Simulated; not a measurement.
# InSe (R3m): notebook, part 2 of 2

Earlier steps stand in the parts before.

### 5 Single point, RPBE+D3(BJ), 28.65 Å³/atom (volume scaled by 0.98)

input.yaml reads:

```yaml
crystal:
  lattice:
    - [1.9865767768, 1.1469506368, 8.3833539979]
    - [-1.9865767768, 1.1469506368, 8.3833539979]
    - [0.0, -2.2939012737, 8.3833539979]
  atoms:
    - { symbol: In, position: [0.8886, 0.8886, 0.8886] }
    - { symbol: In, position: [0.0, 0.0, 0.0] }
    - { symbol: Se, position: [0.1719, 0.1719, 0.1719] }
    - { symbol: Se, position: [0.3835, 0.3835, 0.3835] }
hamiltonian:
  xc: rpbe
  pseudopotentials: { kind: paw }
  dispersion: d3bj
kpoints:
  mp_grid: { grid: [8, 8, 8] }
scf:
  occupations: { method: fermi_dirac, width: 0.05 }
output:
  forces: true
  stress: true
  eigenvalues: true
```

On the command line:

```console
dft run input.yaml --threads 2 --pin off --max-ram 5120MiB --backend cpu --events-out ev --progress --plain --runs-dir out
```

Run time: 19 s. Hardware: 2 threads of Intel Xeon at 2.50GHz (Skylake/Cascade Lake), shared host; peak memory 0.5 GiB.

Results (log left out):

- Free energy: -22170.3325 eV
- Pressure: -3.7 GPa
- Largest force: 0.485 eV/Å
- Band gap on the k mesh: 0.63 eV, direct

Caveat: spin-orbit coupling is left out, which moves the levels of the heavy elements; the PAW data sets come from PBE, with cores solved anew for the run's functional, which leaves a small shift of forces and pressure.

### 6 Single point, RPBE+D3(BJ), 29.24 Å³/atom

Changes to input.yaml since step 5:

```diff
@@ -2,5 +2,5 @@
   lattice:
-    - [1.9865767768, 1.1469506368, 8.3833539979]
-    - [-1.9865767768, 1.1469506368, 8.3833539979]
-    - [0.0, -2.2939012737, 8.3833539979]
+    - [2.0, 1.1547005384, 8.44]
+    - [-2.0, 1.1547005384, 8.44]
+    - [0.0, -2.3094010768, 8.44]
   atoms:
@@ -22 +22,5 @@
   eigenvalues: true
+  write_density: true
+  write_potential: true
+  elf: true
+  volumetric_format: npy
```

Potentials or basis: built-in PAW.

On the command line:

```console
dft run input.yaml --threads 2 --pin off --max-ram 5120MiB --backend cpu --events-out ev --progress --plain --runs-dir out
```

It took 29 s on 2 threads of Intel Xeon at 2.50GHz (Skylake/Cascade Lake), shared host; peak memory 0.53 GiB.

The run converged. Its results:

- Free energy: -22170.2726 eV
- Pressure: -4.5 GPa
- Largest force: 0.389 eV/Å
- Band gap on the k mesh: 0.58 eV, direct

Caveat: spin-orbit coupling is left out, which moves the levels of the heavy elements; the PAW data sets come from PBE, with cores solved anew for the run's functional, which leaves a small shift of forces and pressure.

### 7 Single point, RPBE+D3(BJ), 29.82 Å³/atom (volume scaled by 1.02)

Changes to input.yaml since step 6:

```diff
@@ -2,5 +2,5 @@
   lattice:
-    - [2.0, 1.1547005384, 8.44]
-    - [-2.0, 1.1547005384, 8.44]
-    - [0.0, -2.3094010768, 8.44]
+    - [2.0132454191, 1.1623477847, 8.4958956687]
+    - [-2.0132454191, 1.1623477847, 8.4958956687]
+    - [0.0, -2.3246955694, 8.4958956687]
   atoms:
@@ -22,5 +22 @@
   eigenvalues: true
-  write_density: true
-  write_potential: true
-  elf: true
-  volumetric_format: npy
```

On the command line:

```console
dft run input.yaml --threads 2 --pin off --max-ram 5120MiB --backend cpu --events-out ev --progress --plain --runs-dir out
```

Run time: 18 s. Hardware: 2 threads of Intel Xeon at 2.50GHz (Skylake/Cascade Lake), shared host; peak memory 0.51 GiB.

It converged, with:

```
Free energy            : -22170.2008 eV
Pressure               : -5.3 GPa
Largest force          : 0.299 eV/Å
Band gap on the k mesh : 0.52 eV, direct
```

Caveat: spin-orbit coupling is left out, which moves the levels of the heavy elements; the PAW data sets come from PBE, with cores solved anew for the run's functional, which leaves a small shift of forces and pressure.

### 8 Single point, RPBE+D3(BJ), 30.41 Å³/atom (volume scaled by 1.04)

Changes to input.yaml since step 7:

```diff
@@ -2,5 +2,5 @@
   lattice:
-    - [2.0132454191, 1.1623477847, 8.4958956687]
-    - [-2.0132454191, 1.1623477847, 8.4958956687]
-    - [0.0, -2.3246955694, 8.4958956687]
+    - [2.0263188076, 1.1698957091, 8.5510653682]
+    - [-2.0263188076, 1.1698957091, 8.5510653682]
+    - [0.0, -2.3397914182, 8.5510653682]
   atoms:
```

On the command line:

```console
dft run input.yaml --threads 2 --pin off --max-ram 5120MiB --backend cpu --events-out ev --progress --plain --runs-dir out
```

It took 20 s on 2 threads of Intel Xeon at 2.50GHz (Skylake/Cascade Lake), shared host; peak memory 0.51 GiB.

Results (log left out):

```yaml
Free_energy: -22170.1185 eV
Pressure: -6.0 GPa
Largest_force: 0.248 eV/Å
Band_gap_on_the_k_mesh: 0.48 eV, direct
```

Caveat: spin-orbit coupling is left out, which moves the levels of the heavy elements; the PAW data sets come from PBE, with cores solved anew for the run's functional, which leaves a small shift of forces and pressure.

### 9 Single point, RPBE+D3(BJ), 30.99 Å³/atom (volume scaled by 1.06)

Changes to input.yaml since step 8:

```diff
@@ -2,5 +2,5 @@
   lattice:
-    - [2.0263188076, 1.1698957091, 8.5510653682]
-    - [-2.0263188076, 1.1698957091, 8.5510653682]
-    - [0.0, -2.3397914182, 8.5510653682]
+    - [2.0392256448, 1.177347475, 8.6055322212]
+    - [-2.0392256448, 1.177347475, 8.6055322212]
+    - [0.0, -2.35469495, 8.6055322212]
   atoms:
@@ -22 +22,5 @@
   eigenvalues: true
+  write_density: true
+  write_potential: true
+  elf: true
+  volumetric_format: npy
```

Potentials or basis: built-in PAW.

On the command line:

```console
dft run input.yaml --threads 2 --pin off --max-ram 5120MiB --backend cpu --events-out ev --progress --plain --runs-dir out
```

It took 31 s on 2 threads of Intel Xeon at 2.50GHz (Skylake/Cascade Lake), shared host; peak memory 0.54 GiB.

It converged, with:

| Quantity | Value |
| --- | --- |
| Free energy | -22170.0270 eV |
| Pressure | -6.6 GPa |
| Largest force | 0.394 eV/Å |
| Band gap on the k mesh | 0.43 eV, direct |

Caveat: spin-orbit coupling is left out, which moves the levels of the heavy elements; the PAW data sets come from PBE, with cores solved anew for the run's functional, which leaves a small shift of forces and pressure.

### 10 Equation of state, RPBE+D3(BJ)

This step only gathers the single runs of the series.

Results:

```yaml
Equilibrium_volume: "26.74 Å³/atom (rough: see the caveat)"
Bulk_modulus_at_fixed_shape_and_positions: 62 GPa (rough)
```

Energy against volume, from the lowest point:
```
volume (Å³/atom)  energy (meV/atom)
          27.483               0.00
          28.068               7.86
          28.652              19.50
          29.237              34.48
          29.822              52.43
          30.406              73.00
          30.991              95.88
```

Caveat: the potentials were made for another functional, which shifts forces and pressure; the minimum lies near or beyond the end of the volumes run; the cell was scaled at fixed shape and fractional positions, which overstates the stiffness of a crystal with free parameters, most of all of layers and chains.

### 11 Against experiment

Step 2. A measured gap of InSe is 1.25 eV (300 K; “The Interaction of Hydrogen with the van der Waals Crystal γ-InSe”, 2020, pmc:7321205); the calculated 0.34 eV misses it by -0.91 eV. Spin-orbit coupling on In, Se is left out. The value is that of PBEsol, without temperature or zero-point motion. Semilocal functionals fall short of measured gaps as a rule.
